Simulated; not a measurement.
CrB2:

```
Cr B
1.0
     2.97000    0.00000    0.00000
    -1.48500    2.57210    0.00000
     0.00000    0.00000    3.07000
Cr B
1 2
Direct
  0.00000 0.00000 0.00000
  0.66667 0.33333 0.50000
  0.33333 0.66667 0.50000
```

Base run:

```yaml
Program: an electronic-structure code
Functional: PBEsol
Potentials_or_basis: all-electron LAPW, scalar-relativistic
Cutoff: 295 eV (chosen from the basis error)
Basis_error_allowed: 0.002 eV/atom
k_mesh: 10 × 10 × 9
Occupations: fermi-dirac, width 0.05 eV
Spin: collinear spin, ferromagnetic start
Starting_moments: "[3.0, 0.0, 0.0] μB"
```

Its results: pressure -11.4 GPa; net moment 1.15 μB per cell; site moments Cr +1.15; B -0.01 μB.

Problem. The run is repeated on the same cell with these changes: functional from PBEsol to r2SCAN. What comes out?

Solution. Pressure 1.4 GPa; net moment 2.03 μB per cell; site moments Cr +2.14; B -0.05 μB.

Caveats: a cell with one magnetic atom can't hold antiferromagnetic order, which such compounds often take.

Wall time of the runs with 3 atoms in the input: PBEsol band structure, 9.5 s; r2SCAN band structure, 12 s. They ran on 4 threads of AMD EPYC 7R43 (Zen 3). Each time covers all that its run computed. The hosts were shared, so the times are rough. The program was a development build.
